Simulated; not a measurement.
Is this GeS structure stable?

It was reached by relaxing an invented guess, and it needn't be the stable form of this composition.

Level of theory: DFT PBE, scalar-relativistic, plane waves, PAW. Plane waves to 420 eV, a 12×12×12 mesh through Γ for the 2-atom cell and 0.01 eV Gaussian smearing; no spin polarisation.

```
Ge S
1.0
     0.00000    2.71798    2.71798
     2.71798    0.00000    2.71798
     2.71798    2.71798    0.00000
Ge S
1 1
Direct
  0.00000 0.00000 0.00000
  0.50000 0.50000 0.50000
```

The zero of energy is the elements' standard structures at the same level; no fitted shifts are applied.

Problem. These tests were run: energy against the elements; phonons at Γ. What do they show?

Solution.

```json
{"test": "energy against the elements", "result": "−0.214 eV/atom"}
{"test": "phonons at Γ", "result": "imaginary modes down to 124i cm⁻¹"}
```

It fails one test: phonons at Γ. So it isn't even a local minimum.

The reference form of S is held partly by dispersion forces, which this level lacks. The run for the phonons used a 12×12×12 k mesh. Another cell of GeS relaxed alike, in Pnma (a cell as deposited in COD), lies 56 meV/atom lower, so this cell isn't the stable form at this level.

Wall time of the runs, where recorded: PBE single point (2 atoms), 0.44 s; PBE cell relaxation (3 runs, 2 to 8 atoms), 2.2 to 17 s each; PBE phonon run, 7.7 s. They ran on one thread of AMD EPYC 9R45 (Zen 5). Each time covers all that its run computed. The hosts were shared, and the program was a development build.
